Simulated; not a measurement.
## MnAlGe: all-electron results

```xyz
6
Lattice="3.9140 0.0000 0.0000 0.0000 3.9140 0.0000 0.0000 0.0000 5.9330" Properties=species:S:1:pos:R:3 pbc="T T T"
Mn    0.0000    0.0000    0.0000
Mn    1.9570    1.9570    0.0000
Al    1.9570    0.0000    4.3133
Al    0.0000    1.9570    1.6197
Ge    1.9570    0.0000    1.6612
Ge    0.0000    1.9570    4.2718
```

Atom numbers follow the list: Mn1, Mn2, Al3, Al4, Ge5, Ge6.

The cell is COD entry 9008318, as deposited and not checked against the literature; nothing was relaxed.

Other magnetic orders may lie lower; this is the state that the run reached.

Methods: DFT, PBE, all-electron LAPW, scalar-relativistic; DFT, PBE, PAW with the program's default frozen-core files, scalar-relativistic; DFT, PBE, all-electron PAW with datasets made for the crystal, scalar-relativistic.

For LAPW: a Γ-centred 7×7×5 k mesh, Fermi–Dirac smearing of 0.05 eV, basis error target 1 meV/atom, spin-polarised from start moments Mn1 4, Mn2 4 μB. PAW takes a cutoff of 420 eV at this cell. The crystal-made all-electron datasets (AE datasets) take a cutoff of 280 eV at this cell. The runs share mesh, smearing and spin set-up. Values come from LAPW unless marked.

```
Bader charges (from the PAW run) : Mn1 -0.37, Al3 +1.36, Ge5 -0.99 e
Volume per atom                  : 102.2 bohr³
```

Contact hyperfine fields (crystal-made datasets): what does the calculation give?

Mn1 -9.5, Al3 -6.6, Ge5 -3.4 T, core polarisation included, positive along the moment of the spin-up electrons.

Predict this quantity. Moment of the cell.

3.46 μB.

Give the computed value. Löwdin charges (with 0.38 e of the cell spilling out of the atomic basis, so their sizes and signs hang on that basis).

Mn1 0.52, Al3 -0.08, Ge5 -0.25 e.

Predict this quantity. Pressure at this cell.

-1.06 GPa.

Band gap: what does the calculation give?

none: bands cross the Fermi level, a metal.

Moments in the spheres: what does the calculation give?

Mn1 1.82, Al3 -0.03, Ge5 -0.06 μB.

Give the computed value. Density of states at the Fermi level (0.2 eV bin).

3.33 states/eV per cell.

Predict this quantity. Largest force.

0.896 eV/Å on Al3.

Stress xx, yy, zz (compression positive): what does the calculation give?

-0.33, -0.33, -2.52 GPa.

Run times: 3 timed runs behind this (inputs of 6 atoms) needed 35 to 58 s of wall time each, on 2 threads (processor not recorded). The program was a development build.
